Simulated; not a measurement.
ZnNi: computed properties

Computed with DFT PBE, scalar-relativistic, plane waves, PAW.

Cutoff 420 eV; k points 14×14×14 on the computed 2-atom cell (Γ-centred); Gaussian smearing, width 0.10 eV; no spin polarisation.

The structure is relaxed at this level of theory with its symmetry kept. Whether it is the stable form of this composition wasn't checked.

The structure is cubic, space group Pm-3m (No. 221). The conventional cell has a = 2.891 Å, b = 2.891 Å, c = 2.891 Å, α = 90.00°, β = 90.00°, γ = 90.00°. Zn (site symmetry m-3m) has 8 Ni at 2.50 Å as nearest neighbours. Ni (site symmetry m-3m) has 8 Zn at 2.50 Å as nearest neighbours.

```
Volume per atom                                                   : 81.5 bohr³
Formation energy from the elements' standard states (uncorrected) : -0.236 eV/atom
Kohn–Sham band gap                                                : none (metal)
Density of states at the Fermi level                              : 1.35 states/eV per cell
Löwdin character within 0.5 eV of the Fermi level                 : Ni 3d 60 %, Ni 4s 16 %, unprojected 17 %
Bader charges (e)                                                 : Zn (1 in the cell) 0.21, Ni (1 in the cell) -0.21
```

Spin polarisation was left out, and a magnetic state may lie lower.

A ferromagnetic start lost its moments in a first run, so spin was left out; other magnetic orders weren't tried.

Cost: 1 run of about 0.42 core-minutes, on Arm Neoverse V1 (shared hosts).